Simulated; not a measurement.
# CdP2: a trial structure relaxed, part 2 of 3

Where does CdP2 go from the start given, structure reported for this formula (Pna2_1, No. 33)?

DFT PBE, scalar-relativistic, plane waves, PAW. The steps go on from the part before.

## Step 3: A loose first relaxation

File input.yaml:

```yaml
crystal:
  lattice:
    - [9.9, 0.0, 0.0]
    - [0.0, 5.408, 0.0]
    - [0.0, 0.0, 5.171]
  atoms:
    - { symbol: Cd, position: [0.1529, 0.1016, 0.2606] }
    - { symbol: Cd, position: [0.8471, 0.8984, 0.7606] }
    - { symbol: Cd, position: [0.3471, 0.6016, 0.7606] }
    - { symbol: Cd, position: [0.6529, 0.3984, 0.2606] }
    - { symbol: P, position: [0.9926, 0.2697, 0.9324] }
    - { symbol: P, position: [0.0074, 0.7303, 0.4324] }
    - { symbol: P, position: [0.5074, 0.7697, 0.4324] }
    - { symbol: P, position: [0.4926, 0.2303, 0.9324] }
    - { symbol: P, position: [0.1186, 0.4458, 0.585] }
    - { symbol: P, position: [0.8814, 0.5542, 0.085] }
    - { symbol: P, position: [0.3814, 0.9458, 0.085] }
    - { symbol: P, position: [0.6186, 0.0542, 0.585] }
basis:
  ecutwfc: 420
kpoints:
  mp_grid: { grid: [2, 4, 4] }
hamiltonian:
  xc: pbe
scf:
  occupations: { method: gaussian, width: 0.1 }
  lower_state_search: "off"
output:
  forces: true
  stress: true
  eigenvalues: true
relax:
  adjacent_minimum: "off"
  f_tol: 0.04
  max_steps: 70
  cell: { stress_tol: 0.4 }
```

On the command line:

```
> dft run input.yaml --threads 1 --pin off --max-ram 2560MiB --backend cpu --events-out ev --progress --plain --runs-dir out
```

What it wrote:

```text
Warning: RAYON_NUM_THREADS=1 ignored (pool sized by the plan → 1); use --threads N
[... 9 set-up lines as earlier in the session ...]
Crystal: 12 atoms, lattice volume = 276.851 Å³
Basis set: ecut = 420 eV, 5399 PW (Γ), exchange–correlation on 144×80×72 points (8 copies of the dense FFT grid, shifted against one another)
Bands: 72, of which v1, the nominal top of the filled ones, is band 60 counted from 1 (59 counted from 0)
[... 2 set-up lines as earlier in the session ...]
k-points: 18 of 32 (time reversal used)
[... 8 set-up lines as earlier in the session ...]
SCF iter   1: F=—  HF=-39064.150697 eV  |F-HF|=—  |Δ(HF+E_count)|=         —  Δρ=1.97e-3  dr2=1.17e-2  ethr=1.77e-3  ⟨swp⟩=8.8  Hψ=6109  notcnv=0
preconditioner: auto → Resta (q_TF=auto, 2.373 Å⁻¹)  ε∞=5.5  [insulator: Δε(μ)=1.263 eV  Ē_g=9.889 eV  σ=0.100 eV  W_gap=1.00  n_scr=56 (ndim 8)  ℏωp=20.9 eV  f_vac=0.076  D(μ)=0.00/eV (n_scr^D=0)  ε∞_Penn≈5.5]
SCF iter   2: F=—  HF=-39064.150554 eV  |F-HF|=—  |Δ(HF+E_count)|=   1.42e-4  Δρ=1.08e-3  dr2=3.28e-3  ethr=9.74e-6  ⟨swp⟩=2.9  Hψ=2187  notcnv=0  defer=3
SCF iter   3: F=—  HF=-39064.151155 eV  |F-HF|=—  |Δ(HF+E_count)|=   6.01e-4  Δρ=2.22e-4  dr2=1.60e-4  ethr=2.73e-6  ⟨swp⟩=2.0  Hψ=1961  notcnv=0  defer=3
SCF iter   4: F=—  HF=-39064.151247 eV  |F-HF|=—  |Δ(HF+E_count)|=   9.11e-5  Δρ=8.86e-5  dr2=2.84e-5  ethr=1.33e-7  ⟨swp⟩=2.4  Hψ=1984  notcnv=0  defer=3
SCF iter   5: F=—  HF=-39064.151374 eV  |F-HF|=—  |Δ(HF+E_count)|=   1.28e-4  Δρ=3.28e-5  dr2=3.69e-6  ethr=2.37e-8  ⟨swp⟩=2.0  Hψ=1956  notcnv=0  defer=3
SCF iter   6: F=—  HF=-39064.151378 eV  |F-HF|=—  |Δ(HF+E_count)|=   3.81e-6  Δρ=1.60e-5  dr2=6.19e-7  ethr=3.08e-9  ⟨swp⟩=2.2  Hψ=2228  notcnv=0  defer=3
SCF iter   7: F=-39064.151379 eV  HF=-39064.151379 eV  |F-HF|=5.21e-8  |Δ(HF+E_count)|=   4.39e-7  Δρ=3.88e-6  dr2=6.32e-8  ethr=8.33e-11  ⟨swp⟩=10.3  Hψ=6793  notcnv=0
SCF 1 converged in 7 iterations: F = -39064.151379 eV  dr2 = 6.32e-8
relax step   1: F+E_penalty+E_count = -39064.15137878 eV  Δ(F+E_penalty+E_count) = +0.000e0 eV  max|allowed force component| = 1.763e0 eV/Å  Δτ_max = 0.0000 Å  P = +3.894 GPa  Ω = 276.851 Å³  (7 SCF iters, dr2 threshold 1.00e-7 eV, accepted)
Crystal: 12 atoms, lattice volume = 290.493 Å³
Basis set: ecut = 420 eV, 5667 PW (Γ), exchange–correlation on 144×80×72 points (8 copies of the dense FFT grid, shifted against one another)
Initial density: handed on by an earlier stage of this run
Initial wavefunctions: those handed on with the density
iter 1 solved again at ethr=1.27e-4 eV; its pass at ethr=3.10e-3 eV (dr2=1.53e-1 eV) is discarded
SCF iter   1: F=—  HF=-39064.982552 eV  |F-HF|=—  |Δ(HF+E_count)|=         —  Δρ=7.34e-3  dr2=1.58e-1  ethr=1.27e-4  ⟨swp⟩=2.0  Hψ=6458  notcnv=0
preconditioner: auto → Resta (q_TF=auto, 2.355 Å⁻¹)  ε∞=5.4  [insulator: Δε(μ)=1.501 eV  Ē_g=9.735 eV  σ=0.100 eV  W_gap=1.00  n_scr=56 (ndim 8)  ℏωp=20.4 eV  f_vac=0.095  D(μ)=0.00/eV (n_scr^D=0)  ε∞_Penn≈5.4]
SCF iter   2: F=—  HF=-39064.953114 eV  |F-HF|=—  |Δ(HF+E_count)|=   2.94e-2  Δρ=3.91e-3  dr2=3.78e-2  ethr=1.27e-4  ⟨swp⟩=2.3  Hψ=1682  notcnv=0
SCF iter   3: F=—  HF=-39064.948071 eV  |F-HF|=—  |Δ(HF+E_count)|=   5.04e-3  Δρ=7.50e-4  dr2=1.47e-3  ethr=3.15e-5  ⟨swp⟩=2.2  Hψ=2128  notcnv=0
SCF iter   4: F=—  HF=-39064.948378 eV  |F-HF|=—  |Δ(HF+E_count)|=   3.06e-4  Δρ=2.76e-4  dr2=3.12e-4  ethr=1.22e-6  ⟨swp⟩=2.3  Hψ=2544  notcnv=0
SCF iter   5: F=—  HF=-39064.948537 eV  |F-HF|=—  |Δ(HF+E_count)|=   1.59e-4  Δρ=9.73e-5  dr2=4.27e-5  ethr=2.60e-7  ⟨swp⟩=2.1  Hψ=2011  notcnv=0
SCF iter   6: F=—  HF=-39064.948597 eV  |F-HF|=—  |Δ(HF+E_count)|=   6.05e-5  Δρ=2.50e-5  dr2=2.50e-6  ethr=3.56e-8  ⟨swp⟩=2.0  Hψ=2114  notcnv=0
SCF iter   7: F=-39064.948602 eV  HF=-39064.948602 eV  |F-HF|=3.23e-7  |Δ(HF+E_count)|=   4.68e-6  Δρ=6.41e-6  dr2=1.64e-7  ethr=1.00e-9  ⟨swp⟩=8.8  Hψ=5854  notcnv=0
SCF 2 converged in 7 iterations: F = -39064.948602 eV  dr2 = 1.64e-7
relax step   2: F+E_penalty+E_count = -39064.94860197 eV  Δ(F+E_penalty+E_count) = -7.972e-1 eV  max|allowed force component| = 5.123e-1 eV/Å  Δτ_max = 0.1043 Å  P = -0.487 GPa  Ω = 290.493 Å³  energy of the carried Pulay correction = -2.889e-3 eV  (7 SCF iters, dr2 threshold 1.20e-6 eV, accepted)
Crystal: 12 atoms, lattice volume = 283.680 Å³
Basis set: ecut = 420 eV, 5555 PW (Γ), exchange–correlation on 144×80×72 points (8 copies of the dense FFT grid, shifted against one another)
iter 1 solved again at ethr=5.11e-5 eV; its pass at ethr=3.10e-3 eV (dr2=6.13e-2 eV) is discarded
SCF iter   1: F=—  HF=-39065.083425 eV  |F-HF|=—  |Δ(HF+E_count)|=         —  Δρ=4.82e-3  dr2=6.47e-2  ethr=5.11e-5  ⟨swp⟩=2.0  Hψ=6622  notcnv=0
preconditioner: auto → Resta (q_TF=auto, 2.364 Å⁻¹)  ε∞=5.4  [insulator: Δε(μ)=1.540 eV  Ē_g=9.814 eV  σ=0.100 eV  W_gap=1.00  n_scr=56 (ndim 8)  ℏωp=20.7 eV  f_vac=0.080  D(μ)=0.00/eV (n_scr^D=0)  ε∞_Penn≈5.4]
SCF iter   2: F=—  HF=-39065.071099 eV  |F-HF|=—  |Δ(HF+E_count)|=   1.23e-2  Δρ=2.57e-3  dr2=1.58e-2  ethr=5.11e-5  ⟨swp⟩=2.0  Hψ=1544  notcnv=0
SCF iter   3: F=—  HF=-39065.068754 eV  |F-HF|=—  |Δ(HF+E_count)|=   2.35e-3  Δρ=3.40e-4  dr2=2.66e-4  ethr=1.32e-5  ⟨swp⟩=2.2  Hψ=2144  notcnv=0
SCF iter   4: F=—  HF=-39065.068947 eV  |F-HF|=—  |Δ(HF+E_count)|=   1.93e-4  Δρ=1.02e-4  dr2=3.99e-5  ethr=2.22e-7  ⟨swp⟩=3.3  Hψ=2410  notcnv=0
SCF iter   5: F=—  HF=-39065.068947 eV  |F-HF|=—  |Δ(HF+E_count)|=   8.98e-7  Δρ=3.92e-5  dr2=5.05e-6  ethr=3.32e-8  ⟨swp⟩=2.1  Hψ=2029  notcnv=0
SCF iter   6: F=-39065.068951 eV  HF=-39065.068951 eV  |F-HF|=9.61e-8  |Δ(HF+E_count)|=   3.38e-6  Δρ=1.68e-5  dr2=8.79e-7  ethr=1.00e-9  ⟨swp⟩=9.8  Hψ=5974  notcnv=0
SCF 3 converged in 6 iterations: F = -39065.068951 eV  dr2 = 8.79e-7
relax step   3: F+E_penalty+E_count = -39065.06895093 eV  Δ(F+E_penalty+E_count) = -1.203e-1 eV  max|allowed force component| = 3.115e-1 eV/Å  Δτ_max = 0.0697 Å  P = +0.914 GPa  Ω = 283.680 Å³  energy of the carried Pulay correction = -1.464e-3 eV  (6 SCF iters, dr2 threshold 1.20e-6 eV, accepted)
Crystal: 12 atoms, lattice volume = 287.518 Å³
Basis set: ecut = 420 eV, 5619 PW (Γ), exchange–correlation on 144×80×72 points (8 copies of the dense FFT grid, shifted against one another)
iter 1 solved again at ethr=8.45e-6 eV; its pass at ethr=3.10e-3 eV (dr2=1.01e-2 eV) is discarded
SCF iter   1: F=—  HF=-39065.109397 eV  |F-HF|=—  |Δ(HF+E_count)|=         —  Δρ=1.87e-3  dr2=1.06e-2  ethr=8.45e-6  ⟨swp⟩=2.7  Hψ=6514  notcnv=0
preconditioner: auto → Resta (q_TF=auto, 2.359 Å⁻¹)  ε∞=5.4  [insulator: Δε(μ)=1.542 eV  Ē_g=9.756 eV  σ=0.100 eV  W_gap=1.00  n_scr=56 (ndim 8)  ℏωp=20.5 eV  f_vac=0.087  D(μ)=0.00/eV (n_scr^D=0)  ε∞_Penn≈5.4]
SCF iter   2: F=—  HF=-39065.107489 eV  |F-HF|=—  |Δ(HF+E_count)|=   1.91e-3  Δρ=1.00e-3  dr2=2.58e-3  ethr=8.45e-6  ⟨swp⟩=2.0  Hψ=1556  notcnv=0
SCF iter   3: F=—  HF=-39065.107168 eV  |F-HF|=—  |Δ(HF+E_count)|=   3.21e-4  Δρ=1.59e-4  dr2=5.98e-5  ethr=2.15e-6  ⟨swp⟩=2.0  Hψ=2130  notcnv=0
SCF iter   4: F=—  HF=-39065.107255 eV  |F-HF|=—  |Δ(HF+E_count)|=   8.73e-5  Δρ=7.05e-5  dr2=1.42e-5  ethr=4.98e-8  ⟨swp⟩=2.8  Hψ=2377  notcnv=0
SCF iter   5: F=—  HF=-39065.107256 eV  |F-HF|=—  |Δ(HF+E_count)|=   6.50e-7  Δρ=1.89e-5  dr2=1.35e-6  ethr=1.18e-8  ⟨swp⟩=2.0  Hψ=2326  notcnv=0
SCF iter   6: F=-39065.107257 eV  HF=-39065.107257 eV  |F-HF|=1.52e-7  |Δ(HF+E_count)|=   1.49e-6  Δρ=6.00e-6  dr2=1.45e-7  ethr=1.00e-9  ⟨swp⟩=8.6  Hψ=5639  notcnv=0
SCF 4 converged in 6 iterations: F = -39065.107257 eV  dr2 = 1.45e-7
relax step   4: F+E_penalty+E_count = -39065.10725737 eV  Δ(F+E_penalty+E_count) = -3.831e-2 eV  max|allowed force component| = 6.345e-2 eV/Å  Δτ_max = 0.0228 Å  P = -0.112 GPa  Ω = 287.518 Å³  energy of the carried Pulay correction = -2.271e-3 eV  (6 SCF iters, dr2 threshold 1.20e-6 eV, accepted)
Crystal: 12 atoms, lattice volume = 287.074 Å³
Basis set: ecut = 420 eV, 5607 PW (Γ), exchange–correlation on 144×80×72 points (8 copies of the dense FFT grid, shifted against one another)
iter 1 solved again at ethr=6.49e-7 eV; its pass at ethr=3.10e-3 eV (dr2=7.79e-4 eV) is discarded
SCF iter   1: F=—  HF=-39065.109439 eV  |F-HF|=—  |Δ(HF+E_count)|=         —  Δρ=6.03e-4  dr2=7.62e-4  ethr=6.49e-7  ⟨swp⟩=3.8  Hψ=6255  notcnv=0
preconditioner: auto → Resta (q_TF=auto, 2.359 Å⁻¹)  ε∞=5.4  [insulator: Δε(μ)=1.534 eV  Ē_g=9.759 eV  σ=0.100 eV  W_gap=1.00  n_scr=56 (ndim 8)  ℏωp=20.6 eV  f_vac=0.085  D(μ)=0.00/eV (n_scr^D=0)  ε∞_Penn≈5.4]
SCF iter   2: F=—  HF=-39065.109336 eV  |F-HF|=—  |Δ(HF+E_count)|=   1.03e-4  Δρ=3.22e-4  dr2=1.89e-4  ethr=6.35e-7  ⟨swp⟩=2.0  Hψ=1527  notcnv=0
SCF iter   3: F=—  HF=-39065.109390 eV  |F-HF|=—  |Δ(HF+E_count)|=   5.41e-5  Δρ=4.17e-5  dr2=4.47e-6  ethr=1.58e-7  ⟨swp⟩=2.0  Hψ=1871  notcnv=0
SCF iter   4: F=—  HF=-39065.109391 eV  |F-HF|=—  |Δ(HF+E_count)|=   9.34e-7  Δρ=9.24e-6  dr2=3.10e-7  ethr=3.72e-9  ⟨swp⟩=2.1  Hψ=2124  notcnv=0
SCF iter   5: F=-39065.109391 eV  HF=-39065.109391 eV  |F-HF|=9.66e-9  |Δ(HF+E_count)|=   1.02e-7  Δρ=5.38e-6  dr2=7.28e-8  ethr=2.10e-10  ⟨swp⟩=7.5  Hψ=5194  notcnv=0
SCF 5 converged in 5 iterations: F = -39065.109391 eV  dr2 = 7.28e-8
relax step   5: F+E_penalty+E_count = -39065.10939089 eV  Δ(F+E_penalty+E_count) = -2.134e-3 eV  max|allowed force component| = 1.024e-2 eV/Å  Δτ_max = 0.0088 Å  P = -0.008 GPa  Ω = 287.074 Å³  energy of the carried Pulay correction = -2.178e-3 eV  (5 SCF iters, dr2 threshold 2.52e-7 eV, accepted)
Initial wavefunctions: pseudopotential atomic-orbital guess (no wavefunctions were taken with the density)
iter 1 solved again at ethr=2.20e-7 eV; its pass at ethr=3.10e-3 eV (dr2=2.64e-4 eV) is discarded
SCF iter   1: F=—  HF=-39065.111682 eV  |F-HF|=—  |Δ(HF+E_count)|=         —  Δρ=6.85e-5  dr2=2.44e-6  ethr=2.20e-7  ⟨swp⟩=4.3  Hψ=9551  notcnv=0
preconditioner: auto → Resta (q_TF=auto, 2.359 Å⁻¹)  ε∞=5.4  [insulator: Δε(μ)=1.535 eV  Ē_g=9.759 eV  σ=0.100 eV  W_gap=1.00  n_scr=56 (ndim 8)  ℏωp=20.6 eV  f_vac=0.085  D(μ)=0.00/eV (n_scr^D=0)  ε∞_Penn≈5.4]
SCF iter   2: F=—  HF=-39065.111768 eV  |F-HF|=—  |Δ(HF+E_count)|=   8.58e-5  Δρ=3.12e-5  dr2=5.67e-7  ethr=2.03e-9  ⟨swp⟩=2.8  Hψ=2438  notcnv=0
SCF iter   3: F=—  HF=-39065.111769 eV  |F-HF|=—  |Δ(HF+E_count)|=   1.31e-6  Δρ=9.78e-6  dr2=5.45e-8  ethr=4.73e-10  ⟨swp⟩=2.7  Hψ=2085  notcnv=0
SCF iter   4: F=-39065.111769 eV  HF=-39065.111769 eV  |F-HF|=2.28e-9  |Δ(HF+E_count)|=   1.28e-7  Δρ=7.75e-7  dr2=2.08e-9  ethr=6.40e-12  ⟨swp⟩=7.6  Hψ=6102  notcnv=0
SCF 6 converged in 4 iterations: F = -39065.111769 eV  dr2 = 2.08e-9
relax step   6: F+E_penalty+E_count = -39065.11176905 eV  Δ(F+E_penalty+E_count) = -2.378e-3 eV  max|allowed force component| = 1.012e-2 eV/Å  Δτ_max = 0.0000 Å  P = -0.004 GPa  Ω = 287.074 Å³  stress off target by 9.37e-2 GPa  SCF on the basis re-selected at this cell (its energy is not comparable with the rows above)  (4 SCF iters)
basis re-selected at this cell: Δ(F+E_penalty+E_count) = -2.378e-3 eV, ΔP = +0.005 GPa vs the last step (what re-selecting the basis moved, of the pressure what is left beyond the Pulay correction that the steps carried, after the strain that the cell walked since its last selection, with what the two solves' SCF thresholds leave and, on support functions, any second-order correction that the steps lacked; it is no measure of the basis error at this ecutwfc). This SCF's stress stands 9.37e-2 GPa from its target on what of the cell is left free (relax.cell.stress_tol is 4.00e-1 GPa) and its largest allowed force component is 1.01e-2 eV/Å (relax.f_tol is 4.00e-2 eV/Å): within both
SCF converged after 4 iterations
Free energy (F): -39065.111769 eV
Harris-Foulkes:  -39065.111769 eV  (|F-HF|=2.28e-9)
Internal energy: -39065.111769 eV  (E = F + TS)
E sigma→0 (E₀):  -39065.111769 eV
Fermi energy:    7.701902 eV
--- Per-component energies (eV) ---
  E_band       = -2064.314878
  E_kinetic    = 2577.864982
  E_local      = -17275.394289  (includes V_loc(G=0)·N_el)
  E_nonlocal   = 399.733203
  E_hartree    = 7909.524704
  E_xc         = -1198.467572
  E_vxc        = -1371.936156  (∫ρ·V_xc dr)
  E_paw        = -20883.338133  (= ΣΔE_a)
  E_vpaw       = -2213.633161  (= ΣTr[D̂ρ^β])
  E_aug_tail   = 0.000076  (compensation charges beyond the density's cutoff)
  E_ewald      = -10595.034741
  E_smearing   = -0.000000  (= −TS)
  E_closure    = -0.000000  (closes the sum)
  Σ components = -39065.111769   (vs F -39065.111769, Δ=0.00e0)
--- Forces (eV/Å), atoms counted from 1 ---
  atom   1  Cd    -0.00687707    -0.00997470    -0.00003553
  atom   2  Cd     0.00687707     0.00997470    -0.00003553
  atom   3  Cd     0.00687707    -0.00997470    -0.00003553
  atom   4  Cd    -0.00687707     0.00997470    -0.00003553
  atom   5  P     -0.00258441    -0.01012413    -0.00059911
  atom   6  P      0.00258441     0.01012413    -0.00059911
  atom   7  P      0.00258441    -0.01012413    -0.00059911
  atom   8  P     -0.00258441     0.01012413    -0.00059911
  atom   9  P     -0.00058688     0.00701440     0.00063643
  atom  10  P      0.00058688    -0.00701440     0.00063643
  atom  11  P      0.00058688     0.00701440     0.00063643
  atom  12  P     -0.00058688    -0.00701440     0.00063643
  max |Σ_I F_I| component: 7.15e-6 eV/Å
--- Stress (GPa, compression-positive) ---
       -0.093723       0.000000      -0.000000
        0.000000       0.085492       0.000000
       -0.000000       0.000000      -0.003041
  P = ⅓ Tr σ = -0.0038 GPa (-0.038 kbar)
--- Band table (eV; the first three rows and the last of 18) ---
  k-point 0: bands = ["-95.0910", "-95.0910", "-95.0910", "-95.0910", "-56.1593", "-56.1593", "-56.1592", "-56.1592", "-56.1468", "-56.1468", "-56.1467", "-56.1466", "-56.1394", "-56.1394", "-56.1393", "-56.1393", "-6.2416", "-6.0675", "-3.7999", "-3.6233", "-3.4606", "-3.4394", "-1.7386", "-1.5383", "-1.2553", "-1.2516", "-1.1858", "-1.1817", "-1.1529", "-1.1528", "-1.1184", "-1.1160", "-1.1080", "-1.0184", "-1.0184", "-1.0133", "-0.9678", "-0.9466", "-0.9400", "-0.8070", "-0.7512", "-0.6858", "0.5387", "1.3232", "1.9642", "2.0040", "2.3646", "2.6628", "2.7313", "3.6602", "3.9699", "4.4720", "4.5962", "4.9507", "5.4467", "5.6023", "5.7134", "5.9550", "6.6223", "6.8245", "8.5508", "8.7711", "8.8211", "9.1206", "9.3326", "9.3461", "9.7229", "10.2857", "10.4511", "11.1095", "11.2645", "11.4641"]
  k-point 1: bands = ["-95.0910", "-95.0910", "-95.0910", "-95.0910", "-56.1593", "-56.1593", "-56.1592", "-56.1592", "-56.1468", "-56.1467", "-56.1467", "-56.1467", "-56.1394", "-56.1394", "-56.1393", "-56.1393", "-6.0231", "-5.8663", "-4.5162", "-4.5136", "-2.7769", "-2.6404", "-1.7961", "-1.6727", "-1.2338", "-1.2254", "-1.2025", "-1.1650", "-1.1617", "-1.1494", "-1.1389", "-1.0882", "-1.0636", "-1.0244", "-1.0161", "-1.0059", "-0.9782", "-0.9585", "-0.9419", "-0.9029", "-0.7033", "-0.5851", "0.1664", "0.7868", "2.1090", "2.2766", "2.4798", "2.9423", "3.0800", "3.5201", "4.0499", "4.1106", "4.6561", "4.6947", "4.7563", "5.3374", "5.3578", "6.4389", "6.4462", "6.9343", "8.9046", "9.1102", "9.1499", "9.3116", "9.9165", "10.0750", "10.1095", "10.4281", "10.9608", "11.0950", "11.1326", "11.4466"]
  k-point 2: bands = ["-95.0910", "-95.0910", "-95.0910", "-95.0910", "-56.1593", "-56.1593", "-56.1592", "-56.1592", "-56.1467", "-56.1467", "-56.1467", "-56.1467", "-56.1394", "-56.1394", "-56.1394", "-56.1394", "-5.4067", "-5.4067", "-5.3050", "-5.3050", "-2.0731", "-2.0731", "-2.0422", "-2.0422", "-1.2262", "-1.2262", "-1.1759", "-1.1759", "-1.1547", "-1.1547", "-1.1145", "-1.1145", "-1.0262", "-1.0262", "-1.0017", "-1.0017", "-0.9798", "-0.9798", "-0.9414", "-0.9414", "-0.4899", "-0.4899", "-0.0578", "-0.0578", "2.5898", "2.5898", "2.9697", "2.9697", "3.3497", "3.3497", "3.6103", "3.6103", "4.0839", "4.0839", "5.0876", "5.0876", "6.2905", "6.2905", "6.5716", "6.5716", "9.1621", "9.1621", "9.2884", "9.2884", "10.6552", "10.6552", "10.7730", "10.7730", "11.2199", "11.2199", "11.2435", "11.2435"]
  k-point 17: bands = ["-95.0910", "-95.0910", "-95.0910", "-95.0910", "-56.1593", "-56.1593", "-56.1592", "-56.1592", "-56.1467", "-56.1467", "-56.1467", "-56.1467", "-56.1394", "-56.1394", "-56.1393", "-56.1393", "-5.3088", "-5.3088", "-5.2797", "-5.2797", "-2.0830", "-2.0830", "-2.0378", "-2.0378", "-1.2047", "-1.2047", "-1.1826", "-1.1826", "-1.0618", "-1.0618", "-1.0503", "-1.0503", "-1.0186", "-1.0186", "-1.0155", "-1.0155", "-0.9794", "-0.9794", "-0.9316", "-0.9316", "-0.7605", "-0.7605", "-0.4216", "-0.4216", "1.8357", "1.8357", "2.7244", "2.7244", "3.3137", "3.3137", "4.0103", "4.0103", "4.9550", "4.9550", "5.9140", "5.9140", "6.5283", "6.5283", "6.7604", "6.7604", "8.5978", "8.5978", "9.7252", "9.7252", "10.4658", "10.4658", "10.5590", "10.5590", "11.0797", "11.0797", "11.5759", "11.5759"]
--- Relaxed structure (5 steps of the walk, 5 accepted, 1 SCFs on fresh bases) ---
  F+E_penalty+E_count = -39065.11176905 eV   max|allowed force component| = 1.012e-2 eV/Å   (the final SCF, on the basis selected at the relaxed cell)
  cell:  # Å, volume = 287.0739 Å³
    - [10.01003475591891, 6.933330261176346e-32, 1.9308008322263237e-32]
    - [3.787419197216331e-32, 5.466142069835486, 7.615953779473023e-18]
    - [1.0085021316608405e-32, 7.282192491430289e-18, 5.246590263732152]
  atoms:
    - { symbol: Cd, position: [0.15225594361157238, 0.10139108546973097, 0.26043813659798176] }
    - { symbol: Cd, position: [0.8477440563884278, 0.8986089145302691, 0.7604381365979818] }
    - { symbol: Cd, position: [0.3477440563884277, 0.6013910854697311, 0.7604381365979818] }
    - { symbol: Cd, position: [0.6522559436115724, 0.3986089145302689, 0.26043813659798176] }
    - { symbol: P, position: [0.9935361085947021, 0.2740901710132741, 0.9108293417061316] }
    - { symbol: P, position: [0.0064638914052978485, 0.7259098289867257, 0.41082934170613167] }
    - { symbol: P, position: [0.5064638914052978, 0.7740901710132742, 0.41082934170613167] }
    - { symbol: P, position: [0.4935361085947021, 0.2259098289867259, 0.9108293417061316] }
    - { symbol: P, position: [0.11988526612536302, 0.44006542548450706, 0.6067325216958867] }
    - { symbol: P, position: [0.8801147338746368, 0.5599345745154929, 0.10673252169588658] }
    - { symbol: P, position: [0.3801147338746369, 0.9400654254845069, 0.10673252169588658] }
    - { symbol: P, position: [0.6198852661253631, 0.05993457451549293, 0.6067325216958867] }
```

It took 2.9 min on 1 thread of Intel Xeon Platinum 8488C (Sapphire Rapids), shared host; peak memory 0.63 GiB.

Relaxation path:

```csv
step,E - E(step 1) (eV/cell),largest force component (eV/Å),pressure (GPa),volume (Å³)
1,0.0000,1.7631,3.89,276.85
2,-0.7972,0.5123,-0.49,290.49
3,-0.9176,0.3115,0.91,283.68
4,-0.9559,0.0634,-0.11,287.52
5,-0.9580,0.0102,-0.01,287.07
6,-0.9604,0.0101,0.00,287.07
```

Step 1 is the start. Step 6 repeats the geometry before it on a plane-wave basis chosen anew for that cell, so its energy need not be comparable with the rows above.

|  | before | after | change |
| --- | --- | --- | --- |
| a (Å) | 9.900 | 10.010 | +1.1 % |
| b (Å) | 5.408 | 5.466 | +1.1 % |
| c (Å) | 5.171 | 5.247 | +1.5 % |
| volume (Å³/atom) | 23.07 | 23.92 | +3.7 % |
| shortest distance (Å) | 2.050 | 2.188 | +6.7 % |
| space group (0.01 Å) | Pna2_1 | Pna2_1 | same |

Forces and stress were held to the start's 4 operations: a distortion of lower symmetry was not tested.

(Continued in part 3 of 3.)
